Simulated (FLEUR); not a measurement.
# MnAu under changes of volume

One of the cells (16.503 Å³/atom); the others are scaled copies at fixed shape and fractional positions:

```
Au Mn
1.0
     3.20776    0.00000    0.00000
     0.00000    3.20776    0.00000
     0.00000    0.00000    3.20776
Au Mn
1 1
Direct
  0.00000 0.00000 0.00000
  0.50000 0.50000 0.50000
```

The cell comes from a database or a generator and needn't be the stable form of this composition.

| Item | Value |
| --- | --- |
| Program | FLEUR MaX-R8.1 (later development tree) |
| Functional | SCAN |
| Potentials or basis | all-electron |
| Basis | FLAPW |
| Kmax | 4.15 1/bohr |
| k mesh | 8 × 8 × 8 |
| Occupations | fermi-dirac, width 0.05 eV |
| Spin | collinear spin, ferromagnetic start |
| Starting moments | [0.0, 4.001] μB |

```tsv
volume (Å³/atom)	energy over the lowest point (meV/atom)	moment (μB per cell)
15.513	11.63	4.25
15.843	1.23	4.26
16.503	0.00	4.29
17.164	19.34	4.34
17.494	?	?
```

**Question.** What does the run at 17.494 Å³/atom give?

**Answer.** Energy over the lowest point 35.09 meV/atom; moment 4.37 μB per cell.

Worked out: A Birch-Murnaghan fit of order 2 (a polynomial in V^(-2/3)) to the other rows has its minimum at 16.21 Å³/atom with B0 = V·E''(V) = 137 GPa. It gives 35.79 meV/atom at 17.494 Å³/atom, against the run's 35.09. A parabola through the other rows of the moment, of slope 0.102 μB per Å³/atom there, extrapolates to 4.37 μB, against the run's 4.37.

Energies are extrapolated to zero smearing.

Caveats: the meta-GGA is that of a development version, with a GGA for the radial functions and cores and without core tails.

Cost: 5 timed runs behind this (SCAN equation of state; inputs of 2 atoms) took 86 s to 2 min of wall time each (median 1.9 min), on one thread of AMD EPYC 7R43 (Zen 3). Launch command: `inpgen -f crystal.txt -profile fastHighL; fleur_MPI`. The hosts were shared with other jobs.
